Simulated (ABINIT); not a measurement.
Set up this calculation in ABINIT 10.8.3 (patched build), as the native input.

```
Task                : single point
Functional          : PBE
Potentials or basis : JTH PAW PBE v2.0
Cutoff              : 680 eV
k mesh              : 11 × 11 × 6
Occupations         : fermi-dirac, width 0.05 eV
Spin                : collinear spin, ferromagnetic start
Starting moments    : [2.0, 2.0, 0.0, 0.0] μB
Fine-grid cutoff    : 1278.94 eV
```

The structure of VH lies in POSCAR:

```
VH
1.0
    2.7355800978      0.0000000000      0.0000000000
   -1.3677900489      2.3690818588      0.0000000000
    0.0000000000      0.0000000000      4.9359680000
V H
2 2
Direct
    0.0000000000      0.0000000000      0.5000000000  V
    0.0000000000      0.0000000000      0.0000000000  V
    0.3333333333      0.6666666667      0.2500000000  H
    0.6666666667      0.3333333333      0.7500000000  H
```

The cell comes from a database or a generator and needn't be the stable form of this composition.

One way to write it, as run:

run.abi

```
# Pseudopotentials
pp_dirpath "./"
pseudos "V.GGA_PBE-JTH.xml, H.GGA_PBE-JTH.xml"

# Structure
structure "poscar:POSCAR"
natom 4

# Plane-wave basis
ecut 25.0
pawecutdg 47.0
pawxcdev 0

# k points
kptopt 1
ngkpt 11 11 6
nshiftk 1
shiftk 0.0 0.0 0.0

# Exchange and correlation
ixc 11

# Bands and occupations
nband 19
occopt 3
tsmear 0.00183747

# Spin
nsppol 2
spinat
     0.0000000000     0.0000000000     2.0000000000
     0.0000000000     0.0000000000     2.0000000000
     0.0000000000     0.0000000000     0.0000000000
     0.0000000000     0.0000000000     0.0000000000

# SCF cycle
nstep 100
tolvrs 1.0e-9

# Output
iomode 3
prtwf 0
prteig 0
prtebands 0
prtden 1
prtvha 1
prtvclmb 1
prtpot 1
```

Potentials or basis: JTH PAW PBE v2.0.

Launch:

```sh
$ abinit run.abi > log 2>&1
```

It gave:

The pressure is 0.1 GPa. The band gap on the k mesh is none (metal or under the smearing width), the net moment is 0.00 μB per cell and the valence electrons inside the program's atomic spheres are V 11.32; H 0.45.

It took 110 s on 1 thread of Arm Neoverse V2 (shared host), peak memory 0.23 GiB.
